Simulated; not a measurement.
# BiHSe2O6: 209Bi nuclear quadrupole resonance

Cell: a Materials Project structure (computed, not necessarily an observed phase).

```cif
data_BiHSe2O6
_symmetry_space_group_name_H-M 'Cc'
_symmetry_Int_Tables_number 9
_cell_length_a 5.7146
_cell_length_b 7.2671
_cell_length_c 16.4545
_cell_angle_alpha 90.000
_cell_angle_beta 90.202
_cell_angle_gamma 90.000
loop_
_atom_site_label
_atom_site_type_symbol
_atom_site_symmetry_multiplicity
_atom_site_Wyckoff_symbol
_atom_site_fract_x
_atom_site_fract_y
_atom_site_fract_z
Bi Bi 4 a 0.7202 0.7219 0.9114
H H 4 a 0.2145 0.0391 0.1261
Se5 Se 4 a 0.7328 0.2576 0.0626
Se7 Se 4 a 0.7328 0.1186 0.7948
O9 O 4 a 0.5046 0.3464 0.0088
O11 O 4 a 0.4732 0.8455 0.0143
O13 O 4 a 0.2284 0.9141 0.1489
O15 O 4 a 0.4857 0.2490 0.8037
O17 O 4 a 0.7489 0.0198 0.8936
O19 O 4 a 0.4488 0.7819 0.8121
```

One atom of each set is listed; the run and its k-mesh use a cell of 20 atoms with edges of 4.62, 4.62, 16.45 Å.

Computed with an electronic-structure code: DFT, r2SCAN, plane waves and PAW, scalar-relativistic, 500 eV cutoff, Γ-centred 5×5×2 k-points, Fermi–Dirac smearing 0.02 eV.

209Bi: I = 9/2, Q = -516.0 mb (year-2017 value). Static lattice, zero field.

Task: At which frequencies do the 209Bi NQR lines lie?

Result: For I = 9/2 and η = 0 the lines are |C_Q|/24 times 1, 2, 3 and 4; η shifts the lowest up most.

```
site  atoms  V_zz (10²¹ V/m²)  C_Q (MHz)     η  line frequencies (MHz)
  Bi      2             -35.8        447  0.15  21.9, 36.3, 55.6, 74.3
```

At this cell the principal stresses reach 5 GPa in size with r2SCAN, which can matter for small gradients. The largest force is 1.1 eV/Å, so the atoms aren't at the calculated equilibrium and relaxing them would move these values. Spin–orbit coupling is left out, which by the program's warning shifts gradients at and beside heavy atoms such as Bi by some per cent, and by up to a factor of two. Newer work puts Q(²⁰⁹Bi) near −420 mb, which would lower these couplings by about a fifth.

Cost: the run behind this (20 atoms in its input) needed 3.3 min (wall time) on one thread of Arm Neoverse V2, with a peak memory of 1.4 GiB. Launch command: `dft run input.yaml --threads 1 --pin off --max-ram 2560MiB --backend cpu --events-out ev --progress --plain --runs-dir out`. The host was shared, and the program was a development build.
